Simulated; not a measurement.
# YS: pressure against volume

YS, Fm-3m, a = 5.526 Å. The structure is a COD entry; whether it is the stable form wasn't checked. The program: r2SCAN, PAW, 500 eV, Γ-centred 14×14×14 mesh on 2 atoms, Gaussian smearing 0.10 eV; no spin polarisation. Symmetry fixes shape and atoms, so the cell is only scaled; pressure is positive in compression.

```
V (Å³/atom) P (GPa)
     18.564        ?
     19.197    11.49
     19.830     7.03
     20.463     3.23
     21.095     0.00
     21.728    -2.76
     22.361    -5.11
     23.205    -7.71
```

Q: Take V0 = 21.095 Å³/atom, fit the third-order Birch–Murnaghan form to the other rows, and predict the missing pressure.

A: With the Eulerian strain f = ½[(V0/V)^(2/3) − 1] and y = P/[3f(1 + 2f)^(5/2)], the form is the line y = B0 + 1.5 B0 (B0′ − 4) f. Rows (f, y): 0.03244, 100.9; 0.02104, 100.5; 0.01024, 99.9; -0.00976, 99.0; -0.01905, 98.5; -0.03079, 97.8. Means f = 0.0006867, y = 99.433; Σ(Δf)² = 0.003003, ΣΔfΔy = 0.1471; the slope is their ratio. y = 99.40 + 48.98 f GPa, so B0 = 99.4 GPa and B0′ = 4 + 2 × (48.98)/(3 × 99.40) = 4.33. At V = 18.564, f = 0.04447, y = 101.58 and P = 16.77 GPa. The run gave 16.73 GPa, so the fit is 0.04 GPa too high, a small miss on the scale of the series.

Spin polarisation was left out, and a magnetic state may lie lower.

Wall times with 2 atoms in the input, where recorded: r2SCAN single point (7 runs), 6.2 to 8 s each on one thread of Arm Neoverse V2; r2SCAN cell relaxation, 38 s on one thread of Arm Neoverse V1. This isn't a like-for-like benchmark. The hosts were shared, so the times are rough. The program was a development build.
